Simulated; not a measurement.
**InGaP2 under changes of volume**

One of the cells (23.615 Å³/atom); the others are scaled copies at fixed shape and fractional positions:

```
In Ga P
1.0
     2.02737    1.17050    6.63434
    -2.02737    1.17050    6.63434
     0.00000   -2.34101    6.63434
In Ga P
1 1 2
Direct
  0.49975 0.49975 0.49975
  0.99978 0.99978 0.99978
  0.37004 0.37004 0.37004
  0.88043 0.88043 0.88043
```

The cell comes from a database or a generator and needn't be the stable form of this composition.

* Program: an electronic-structure code
* Functional: PBE
* Potentials or basis: all-electron LAPW, scalar-relativistic
* Cutoff: 273 eV (chosen from the basis error)
* Basis error allowed: 0.001 eV/atom
* k mesh: 8 × 8 × 8
* Occupations: fermi-dirac, width 0.05 eV
* Spin: no spin polarisation

```tsv
volume (Å³/atom)	energy over the lowest point (meV/atom)	pressure (GPa)	gap on the mesh (eV)	largest force (eV/Å)
22.198	20.57	4.9	0.89	0.169
22.671	8.94	3.1	0.77	0.130
23.143	2.26	1.5	0.66	0.094
23.615	0.00	0.1	0.55	0.061
24.088	1.69	-1.2	0.45	0.060
24.560	?	?	?	?
25.032	15.30	-3.3	0.24	0.085
```

Question: What does the run at 24.560 Å³/atom give?

Answer: Energy over the lowest point 6.92 meV/atom; pressure -2.3 GPa; gap on the mesh 0.34 eV; largest force 0.073 eV/Å.

Worked out: A Birch-Murnaghan fit of order 3 (a polynomial in V^(-2/3)) to the other rows has its minimum at 23.64 Å³/atom with B0 = V·E''(V) = 67 GPa and B' = 4.5 at fixed shape and positions, which overstates the stiffness. It gives 6.91 meV/atom at 24.560 Å³/atom, against the run's 6.92, and -dE/dV = -2.3 GPa, against -2.3. A straight line through the other rows of the gap, of slope -5.38 eV per unit of ln V (its deformation potential), gives 0.34 eV, against the run's 0.34.

Energies are extrapolated to zero smearing.

Caveats: spin-orbit coupling is left out, which moves the levels of the heavy elements.

A mesh can miss the band edges.

Run times: 7 timed runs behind this (PBE single point; inputs of 4 atoms) needed 66 to 69 s of wall time each (median 67 s), on 2 threads of Arm Neoverse V1. Launch command: `dft run input.yaml --threads 2 --pin off --max-ram 6144MiB --backend cpu --events-out ev --progress --plain --runs-dir out`. The hosts were shared, so the times are rough. The program was a development build.
